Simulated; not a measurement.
# How settings move the G0W0 gap of TlBiTe2 (R-3m)

TlBiTe2 (R-3m) from a database of computed structures, relaxed with r2SCAN+rVV10; one-shot G0W0 without spin-orbit coupling. (Simulation; spin polarisation is off.)

```cif
data_structure
_symmetry_space_group_name_H-M 'P 1'
_symmetry_Int_Tables_number 1
_cell_length_a 8.2425
_cell_length_b 8.2425
_cell_length_c 8.2425
_cell_angle_alpha 31.864
_cell_angle_beta 31.864
_cell_angle_gamma 31.864
_cell_volume 138.62
loop_
_atom_site_label
_atom_site_type_symbol
_atom_site_fract_x
_atom_site_fract_y
_atom_site_fract_z
_atom_site_occupancy
Tl1 Tl 0.50000 0.50000 0.50000 1
Bi1 Bi 0.00000 0.00000 0.00000 1
Te1 Te 0.74202 0.74202 0.74202 1
Te2 Te 0.25798 0.25798 0.25798 1
```

Gaps are read over the mesh points alone. G0W0 here is at a finite number of bands, screening cutoff and k mesh, not at the basis limit.

| start | potentials | frequency model | mesh | empty bands | screening cutoff (eV) | Kohn-Sham gap (eV) | G0W0 gap (eV) |
| --- | --- | --- | --- | --- | --- | --- | --- |
| r2SCAN | PAW | contour deformation | 4×4×4 | 413 | 120 | 0.57 | 0.68 |
| r2SCAN | PAW | contour deformation | 4×4×4 | 1027 | 220 | 0.57 | 0.75 |
| r2SCAN | PAW | contour deformation | 4×4×4 | 1887 | 300 | 0.57 | 0.77 |
| HSE06 | PAW | contour deformation | 4×4×4 | 1027 | 220 | 0.66 | 0.79 |
| PBE | PAW | contour deformation | 4×4×4 | 1027 | 220 | 0.36 | 0.67 |
| PBE0 | PAW | contour deformation | 4×4×4 | 1027 | 220 | 1.17 | 0.91 |
| r2SCAN | PAW | Godby-Needs pole | 4×4×4 | 1027 | 220 | 0.57 | 0.68 |
| r2SCAN | PAW | contour deformation | 6×6×6 | 225 | 80 | 0.57 | 0.63 |
| r2SCAN | norm-conserving | contour deformation | 4×4×4 | 1027 | 220 | 0.58 | 0.70 |

The quasiparticle gap on this mesh is 0.77 eV (direct at Γ), against 0.57 eV from r2SCAN: +0.20 eV. Renormalisation factors Z lie between 0.74 and 0.78.

Raising bands and cutoff together moves the gap by +0.07 eV (120 to 220 eV), then +0.02 eV (220 to 300 eV); the last step is small, which bounds nothing strictly. Starting from HSE06 (0.66 eV against r2SCAN's 0.57 eV) gives 0.79 eV, +0.04 eV from G0W0@r2SCAN at the same screening cutoff. Starting from PBE (0.36 eV against r2SCAN's 0.57 eV) gives 0.67 eV, -0.08 eV from G0W0@r2SCAN at the same screening cutoff. Starting from PBE0 (1.17 eV against r2SCAN's 0.57 eV) gives 0.91 eV, +0.16 eV from G0W0@r2SCAN at the same screening cutoff. The Godby-Needs plasmon pole differs from contour deformation by -0.07 eV. Norm-conserving potentials (wave cutoff 1230 eV against 500 eV) shift the quasiparticle gap by -0.05 eV and the r2SCAN gap by +0.01 eV. On these meshes the dielectric constant comes out too large, which adds an error that these runs don't bound. r2SCAN runs take a wave cutoff of 500 eV.

The program warns that the k mesh is coarse for exact exchange in some of these runs, so their gaps aren't converged.

With a shallow d shell on the cation, G0W0 converges slowly in bands and cutoff, so these values are in doubt.

Time and hardware: 9 timed runs behind this (inputs of 4 atoms) took 23 s to 3.6 min of wall time each (median 2.1 min), on one NVIDIA H100 GPU, with 2 threads of AMD EPYC 7R13 (Zen 3). The hosts were shared with other jobs. The program was a development build.
